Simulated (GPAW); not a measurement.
Runs of GPAW 26.7.0 on PtSe2 (Sudovikovite). It takes space group P-3m1 (No. 164, trigonal). The conventional cell has a = 3.724 Å, b = 3.724 Å, c = 5.062 Å, α = 90.00°, β = 90.00°, γ = 120.00°. Pt (site symmetry -3m) has 6 Se at 2.49 Å as nearest neighbours. Se (site symmetry 3m) has 3 Pt at 2.49 Å as nearest neighbours. 

```csv
level,gap on the mesh (eV),pressure (GPa),relaxed volume (Å³/atom),largest force (eV/Å)
PBEsol+D3(BJ)+ATM,none,0.0,18.91,-
PBEsol+D3,none,0.1,18.76,0.01
PBEsol+D3(BJ),none,0.0,(a),-
PBEsol+D4,none,0.0,(b),-
PBEsol,none,0.1,19.83,0.02
```

Alike in all rows: task relaxation of cell and atoms; potentials or basis PAW data sets generated in the run's folder for this functional, pw; no spin polarisation; cell relaxed; k mesh 7 × 7 × 5; cutoff (eV) 600; smearing fermi-dirac 0.05 eV.

Task: Estimate the missing entries.

Result: (a) 18.75; (b) 19.11.

Caveats: the real-space grid changes only in steps as the cell moves; pairwise dispersion overbinds metals, which lowers pressure and volume (some runs).

A k mesh can miss the band edges, and the runs leave out spin-orbit coupling on Pt, Se.

A gap of «none» marks a metal or a gap under the smearing width.

Runs at the PBE level aren't shown here.

Time and hardware: 5 timed runs behind this (inputs of 3 atoms) took 6 to 12 min of wall time each (median 6.6 min), on one thread of AMD EPYC 7R43 (Zen 3). Of these: PBEsol+D3(BJ) cell relaxation, 6 min; PBEsol+D3 cell relaxation, 6 min; PBEsol cell relaxation, 7.4 min; PBEsol+D4 cell relaxation, 12 min. This isn't a like-for-like benchmark. The hosts were shared with other jobs.
